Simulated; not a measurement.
## Ti₃AlC: enthalpy against pressure

Ti₃AlC, Pm-3m, a = 4.141 Å. The structure is a Materials Project entry; whether it is the stable form wasn't checked. The program: PBEsol, PAW, 420 eV, Γ-centred 8×8×8 mesh on 5 atoms, Gaussian smearing 0.10 eV; no spin polarisation. Cell and atoms are relaxed at each pressure, and no other structure is tried, so the rows at high pressure may lie past a change of phase. y is the enthalpy over the state at zero pressure; there V0 = 14.200 Å³/atom. The pressures are the targets, met within 0.05 GPa.

```
P (GPa) y (eV/atom)
   -3.0      -0.2683
    0.0       0.0000
    3.0       0.2634
    8.0       0.6927
   15.0       1.2756
   30.0            ?
   60.0       4.6675
```

Q: Fit y = c1 P + c2 P² + c3 P³ to the other rows, say what c1 and c2 mean, and predict the missing value.

A: Least squares on the rows shown. y = 0.088576 P − 0.00025500 P² + 1.2541×10⁻⁶ P³. Since dH/dP = V, c1 is V0: 0.088576 eV/GPa × 160.2 = 14.190 Å³ against 14.200; c2 = −V0/(2B0) gives B0 = 174 GPa, where a Birch–Murnaghan fit to the volumes of the same runs (not shown) gives 163 GPa: a cubic over this range folds the higher terms into c2. At P = 30.0 the fit asked for gives 2.4616 eV/atom. The run gave 2.4657 eV/atom, so the fit is 0.0041 eV/atom too low, 0.083 % of the span of the series, against an rms of 0.0002 eV/atom on the fitted rows. With a term in P⁴ added, a fit to the same known rows predicts 2.4677 eV/atom, a smaller miss on the other side. Also, this row ran on the mesh 10×10×10, its neighbour on 8×8×8, which can shift it a little.

The mesh isn't the same in all rows (8×8×8, 10×10×10).

Time and hardware: 7 of the runs behind this (inputs of 5 atoms) took 8.4 to 21 s of wall time each (median 14 s), on 1 to 2 threads of Arm Neoverse V2 or Intel Xeon Platinum 8375C (Ice Lake). Of these: PBEsol cell relaxation, 8.4 s on 2 threads. Launch command of the longest: `dft run input.yaml --threads 1 --pin off --max-ram 2560MiB --backend cpu --events-out ev --progress --plain --runs-dir out`. The hosts were shared, and the program was a development build.
